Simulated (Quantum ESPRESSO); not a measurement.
The system is NaTiO2.

```
Ti Na O
1.0
     1.50659    0.86983    5.39905
    -1.50659    0.86983    5.39905
     0.00000   -1.73966    5.39905
Ti Na O
1 1 2
Direct
  0.50000 0.50000 0.50000
  0.00000 0.00000 0.00000
  0.23620 0.23620 0.23620
  0.76380 0.76380 0.76380
```

The cell comes from a database or a generator and needn't be the stable form of this composition.

Base run:

* Program: Quantum ESPRESSO 7.5
* Functional: PBEsol
* Potentials or basis: GBRV 1.5 PBEsol
* Cutoff: 612 eV
* Density cutoff: 4898 eV
* k mesh: 8 × 8 × 8
* Occupations: fermi-dirac, width 0.05 eV
* Spin: no spin polarisation
* Hubbard terms: Ti d U = 8 eV

Its results: band gap on the k mesh none (metal or under the smearing width); pressure 4.1 GPa; largest force 0.120 eV/Å.

Q: After a change of settings the same cell gave: band gap on the k mesh none (metal or under the smearing width); pressure -1.2 GPa; largest force 0.032 eV/Å. Which change was it?
A. hubbard terms from Ti d U = 8 eV to none
B. hubbard terms from Ti d U = 8 eV to Ti d U = 6 eV
C. hubbard terms from Ti d U = 8 eV to Ti d U = 3 eV

A: C.

Caveats: an odd number of electrons without spin polarisation forces a metal; a magnetic or distorted state may lie lower; U without spin polarisation on a metal has little footing.

Runs at the PBE level aren't shown here.

Cost: 8 timed runs behind this (inputs of 4 atoms) took 2.2 to 2.9 min of wall time each (median 2.8 min), on 2 MPI ranks of Arm Neoverse V2. The hosts were shared with other jobs.
